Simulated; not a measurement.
## Two inputs for MgO with La replacing Mg

Cell: a supercell of MgO (rock salt type, Fm-3m) built from a refined structure from the COD, with the ions relaxed around the defect (PBE).

Space group Fm-3m (No. 225); a = 12.6510 Å.

| site | Wyckoff | site symmetry | x | y | z |
| --- | --- | --- | --- | --- | --- |
| La | 4a | m-3m | 0.0000 | 0.0000 | 0.0000 |
| Mg2 | 48h | m.m2 | 0.1712 | 0.1712 | 0.0000 |
| Mg5 | 32f | .3m | 0.3335 | 0.1665 | 0.1665 |
| Mg15 | 24e | 4m.m | 0.5000 | 0.5000 | 0.3364 |
| O28 | 32f | .3m | 0.1662 | 0.1662 | 0.1662 |
| O30 | 24e | 4m.m | 0.5000 | 0.5000 | 0.1798 |
| O32 | 48i | m.m2 | 0.5000 | 0.3337 | 0.3337 |
| O41 | 4b | m-3m | 0.5000 | 0.5000 | 0.5000 |

One atom of each set is listed; the run and its k-mesh use a cell of 54 atoms with edges of 8.95, 8.95, 8.95 Å.

Reference run. Computed with an electronic-structure code: DFT, PBE, plane waves and PAW, scalar-relativistic, collinear spin, 420 eV cutoff, Γ-centred 3×3×3 k-points, Fermi–Dirac smearing 0.01 eV. Start moments as typed (μB): 1 on each La, none on the rest.

**Question.** The input is changed as follows: `basis.ecutrho_ratio`: not typed → 6. What happens to V_zz (10²¹ V/m²) and η?

**Answer.** 

| site | V_zz reference | η reference | V_zz changed | η changed |
| --- | --- | --- | --- | --- |
| La | <0.005 | – | <0.005 | – |
| Mg2 | 0.49 | 0.26 | 0.49 | 0.26 |
| Mg15 | -0.98 | 0.00 | -0.98 | 0.00 |
| O28 | 0.23 | 0.00 | 0.23 | 0.00 |
| O30 | -4.11 | 0.00 | -4.11 | 0.00 |
| O32 | -1.06 | 0.29 | -1.06 | 0.28 |

No V_zz moves by more than 0.01. Other sites with |V_zz| of 0.02 or less aren't listed. New warnings: near symmetry operation missed by atoms.

On the reference run: The defect repeats with the cell of 54 atoms, so it feels its images: sites between two images don't show the values beside a lone defect, and zeros or small values of η there can come from the images' arrangement. The centre was started off its lattice site, so that it could distort. The defect cell has no gap above 0.1 eV on its mesh, so the values can hang on the smearing and the k-mesh. Without spin–orbit coupling (the program notes it for La) the gradients can shift by some per cent, and by up to a factor of two, as the program warns. The cell keeps the host's lattice, where the PBE pressure is 14 GPa. The start moments die out, and the run ends without spin.

Of two timed runs behind this (inputs of 54 atoms), the shorter took 3.7 min of wall time and the longer 9.4 min, on 4 threads of Arm Neoverse V1. Launch command: `dft run input.yaml --threads 4 --pin off --max-ram 10240MiB --backend cpu --events-out ev --progress --plain --runs-dir out`. The machines were shared, and the program was a development build.
